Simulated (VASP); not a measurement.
A run of VASP 6.6.1 is set up as follows.

The input POSCAR:

```
HfS2
1.0
    3.6396641800      0.0000000000      0.0000000000
   -1.8198320900      3.1520416411      0.0000000000
    0.0000000000      0.0000000000      6.0555624700
Hf S
1 2
Direct
    0.0000000000      0.0000000000      0.0000000000
    0.3333333333      0.6666666667      0.2360479500
    0.6666666667      0.3333333333      0.7639520500
```

File INCAR.step1:

```
SYSTEM = HfS2
PREC     = Accurate       ! precision mode
ENCUT    = 520            ! plane-wave cutoff, eV
EDIFF    = 1E-6           ! SCF threshold, eV
ISMEAR   = -1             ! smearing method
SIGMA    = 0.05           ! smearing width, eV
LREAL    = .False.        ! projectors in reciprocal space
LASPH    = .True.         ! aspherical terms in the spheres
NELM     = 60             ! most SCF steps
ALGO     = Normal         ! electronic algorithm
ISIF     = 2              ! what is computed and relaxed
LWAVE    = .False.        ! write WAVECAR
LCHARG   = .True.         ! write CHGCAR
LMAXMIX  = 4              ! l up to which the mixer works
GGA      = PE             ! functional
NBANDS   = 18             ! bands
```

Contents of KPOINTS.step1:

```
Automatic mesh
0
Gamma
  8 8 5
  0 0 0
```

INCAR.step2

```
SYSTEM = HfS2
PREC     = Accurate       ! precision mode
ENCUT    = 520            ! plane-wave cutoff, eV
EDIFF    = 1E-6           ! SCF threshold, eV
ISMEAR   = 0              ! smearing method
SIGMA    = 0.05           ! smearing width, eV
LREAL    = .False.        ! projectors in reciprocal space
LASPH    = .True.         ! aspherical terms in the spheres
NELM     = 60             ! most SCF steps
ALGO     = Normal         ! electronic algorithm
ISIF     = 2              ! what is computed and relaxed
LWAVE    = .False.        ! write WAVECAR
LCHARG   = .False.        ! write CHGCAR
LMAXMIX  = 4              ! l up to which the mixer works
GGA      = PE             ! functional
NBANDS   = 18             ! bands
ICHARG   = 11             ! starting density
```

Contents of KPOINTS.step2:

```
path GMKGALHA,LM,KH
15
line-mode
reciprocal
 0.0000000000  0.0000000000  0.0000000000  G
 0.5000000000  0.0000000000  0.0000000000  M

 0.5000000000  0.0000000000  0.0000000000  M
 0.3333333333  0.3333333333  0.0000000000  K

 0.3333333333  0.3333333333  0.0000000000  K
 0.0000000000  0.0000000000  0.0000000000  G

 0.0000000000  0.0000000000  0.0000000000  G
 0.0000000000  0.0000000000  0.5000000000  A

 0.0000000000  0.0000000000  0.5000000000  A
 0.5000000000  0.0000000000  0.5000000000  L

 0.5000000000  0.0000000000  0.5000000000  L
 0.3333333333  0.3333333333  0.5000000000  H

 0.3333333333  0.3333333333  0.5000000000  H
 0.0000000000  0.0000000000  0.5000000000  A

 0.5000000000  0.0000000000  0.5000000000  L
 0.5000000000  0.0000000000  0.0000000000  M

 0.3333333333  0.3333333333  0.0000000000  K
 0.3333333333  0.3333333333  0.5000000000  H
```

Potentials or basis: VASP PAW PBE potentials, release 64 (Hf_pv, S).

The run is started by

```bash
$ cat potpaw_PBE.64/Hf_pv/POTCAR potpaw_PBE.64/S/POTCAR > POTCAR
$ cp INCAR.step1 INCAR
$ cp KPOINTS.step1 KPOINTS
$ mpirun -np 1 vasp_std > vasp.out
$ cp INCAR.step2 INCAR
$ cp KPOINTS.step2 KPOINTS
$ mpirun -np 1 vasp_std > vasp.out
```

Task: Predict the band gap along the path.

Result: 1.20 eV, indirect (least direct gap 1.99 eV).

Task: What does it give for the band gap on the k mesh?

Result: 1.22 eV, indirect (least direct gap 1.93 eV).

Levels at the corners of the path, in eV from the valence-band top:
| point | band 9 | band 10 | band 11 | band 12 | band 13 | band 14 |
| --- | --- | --- | --- | --- | --- | --- |
| Γ | -0.06 | -0.04 | -0.04 | 2.04 | 2.04 | 2.71 |
| M | -2.38 | -1.74 | -1.23 | 1.34 | 4.08 | 4.08 |
| M | -2.38 | -1.74 | -1.23 | 1.34 | 4.08 | 4.08 |
| K | -2.02 | -2.02 | -1.61 | 2.63 | 3.76 | 3.76 |
| K | -2.02 | -2.02 | -1.61 | 2.63 | 3.76 | 3.76 |
| Γ | -0.06 | -0.04 | -0.04 | 2.04 | 2.04 | 2.71 |
| Γ | -0.06 | -0.04 | -0.04 | 2.04 | 2.04 | 2.71 |
| A | -1.59 | -0.13 | -0.13 | 2.01 | 2.01 | 2.96 |
| A | -1.59 | -0.13 | -0.13 | 2.01 | 2.01 | 2.96 |
| L | -2.26 | -1.05 | -0.90 | 1.20 | 4.06 | 4.12 |
| L | -2.26 | -1.05 | -0.90 | 1.20 | 4.06 | 4.12 |
| H | -2.01 | -1.75 | -1.75 | 2.80 | 3.47 | 3.47 |
| H | -2.01 | -1.75 | -1.75 | 2.80 | 3.47 | 3.47 |
| A | -1.59 | -0.13 | -0.13 | 2.01 | 2.01 | 2.96 |
| L | -2.26 | -1.05 | -0.90 | 1.20 | 4.06 | 4.12 |
| M | -2.38 | -1.74 | -1.23 | 1.34 | 4.08 | 4.08 |
| K | -2.02 | -2.02 | -1.61 | 2.63 | 3.76 | 3.76 |
| H | -2.01 | -1.75 | -1.75 | 2.80 | 3.47 | 3.47 |

Caveat: the log is that of the step along the path at fixed density, whose energy, stress, charges and moments have no meaning; spin-orbit coupling is left out, which moves the levels of the heavy elements.

**Experimental background.**

“Stress-Tuned Optical Transitions in Layered 1T-MX2 (M=Hf, Zr, Sn; X=S, Se) Crystals”, 2022, pmc:9565717 quotes, for a bulk crystal of HfS2: band gap 1.96 eV (indirect).

A measured gap of HfS2 is 1.96 eV (indirect; quoted in “Stress-Tuned Optical Transitions in Layered 1T-MX2 (M=Hf, Zr, Sn; X=S, Se) Crystals”, 2022, pmc:9565717); the calculated 1.20 eV misses it by -0.76 eV. Spin-orbit coupling on Hf is left out. The value is that of PBE, without temperature or zero-point motion. Semilocal functionals fall short of measured gaps as a rule. The cell is a database's relaxed one, not the measured one, which moves gaps too.

The PBE band structure behind this (3 atoms in its input) took 91 s of wall time on one MPI rank of Intel Xeon Platinum 8375C (Ice Lake). The host was shared with other jobs.
